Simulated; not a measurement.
Structure: a 4-atom cell of SnS started from a crystallographic database, at its r2SCAN+rVV10 minimum. The symmetry is Cmcm (No. 63, orthorhombic); a = 4.061 Å, b = 11.579 Å, c = 4.065 Å in the conventional setting, 23.89 Å³ an atom. Sn is surrounded by 5 S at 2.57–2.89 Å; S is surrounded by 5 Sn at 2.57–2.89 Å.

```cif
data_structure
_symmetry_space_group_name_H-M 'Cmcm'
_symmetry_Int_Tables_number 63
_cell_length_a 4.0606
_cell_length_b 11.5791
_cell_length_c 4.0647
_cell_angle_alpha 90.000
_cell_angle_beta 90.000
_cell_angle_gamma 90.000
_cell_volume 191.12
loop_
_atom_site_label
_atom_site_type_symbol
_atom_site_symmetry_multiplicity
_atom_site_Wyckoff_symbol
_atom_site_fract_x
_atom_site_fract_y
_atom_site_fract_z
_atom_site_occupancy
Sn1 Sn 4 c 0.50000 0.62525 0.25000 1
S1 S 4 c 0.50000 0.84756 0.25000 1
```

3 runs of a PAW code on this cell differ in the functional (and in the settings that go with it). Levels are in eV from each run's valence top; v1 is the last filled band, c1 the first empty one.

Run A, mean stress -2.5 GPa (compression positive):

| point | v5 | v3 | v1 | c1 | c2 | c3 |
| --- | --- | --- | --- | --- | --- | --- |
| Γ | -3.88 | -2.55 | -0.66 | 3.39 | 3.94 | 4.05 |
| Y | -3.57 | -2.51 | -0.73 | 0.15 | 3.49 | 3.54 |
| C₀ | -2.33 | -2.10 | -0.04 | 1.02 | 1.22 | 1.87 |
| Z | -3.84 | -2.15 | -0.51 | 0.97 | 0.97 | 1.77 |
| A₀ | -5.60 | -3.64 | -2.13 | 2.39 | 2.39 | 4.47 |
| T | -2.26 | -2.16 | -1.21 | 1.79 | 1.79 | 2.25 |

Run B, mean stress +7.0 GPa (compression positive):

| point | v5 | v3 | v1 | c1 | c2 | c3 |
| --- | --- | --- | --- | --- | --- | --- |
| Γ | -6.53 | -4.70 | -1.58 | 8.59 | 9.73 | 9.82 |
| Y | -6.16 | -4.23 | -1.99 | 4.89 | 8.68 | 9.23 |
| C₀ | -4.50 | -4.27 | -0.01 | 5.84 | 6.05 | 7.03 |
| Z | -6.35 | -4.32 | -1.24 | 5.84 | 5.84 | 6.84 |
| A₀ | -8.82 | -5.98 | -3.80 | 7.56 | 7.56 | 9.99 |
| T | -4.41 | -4.23 | -1.66 | 6.85 | 6.85 | 7.46 |

Run C, mean stress +2.2 GPa (compression positive):

| point | v5 | v3 | v1 | c1 | c2 | c3 |
| --- | --- | --- | --- | --- | --- | --- |
| Γ | -3.93 | -2.61 | -0.70 | 3.42 | 3.99 | 4.08 |
| Y | -3.63 | -2.49 | -0.78 | 0.22 | 3.52 | 3.59 |
| C₀ | -2.41 | -2.19 | -0.01 | 1.09 | 1.28 | 1.94 |
| Z | -3.88 | -2.24 | -0.53 | 1.02 | 1.02 | 1.83 |
| A₀ | -5.63 | -3.68 | -2.16 | 2.42 | 2.42 | 4.50 |
| T | -2.34 | -2.24 | -1.20 | 1.85 | 1.85 | 2.31 |

Q: Match the runs to LDA, PBE, Hartree-Fock.

A: A is LDA, B is Hartree-Fock, C is PBE. In order of the gap: LDA 0.15, PBE 0.22, Hartree-Fock 4.89 eV.

The values are computed, spin-unpolarised, and not measurements.

Spin-orbit coupling is left out, which matters wherever the heavy atoms make up the band edges.

The stress of a hybrid is loosely converged in these runs.

The meshes of the hybrids are coarse, so their gaps aren't converged to the digits shown.

Run times: 5 timed runs behind this (inputs of 4 atoms) took 2.7 to 85 s of wall time each (median 15 s), on 4 threads of Arm Neoverse V1. Among them: LDA single point, 2.7 s; PBE band structure, 4.6 s; r2SCAN+rVV10 relaxation, 55 s. Launch command: `dft run input.yaml --threads 4 --pin off --max-ram 7372MiB --backend cpu --events-out ev --progress --plain --runs-dir out`. This isn't a like-for-like benchmark. The hosts were shared with other jobs. The program was a development build.
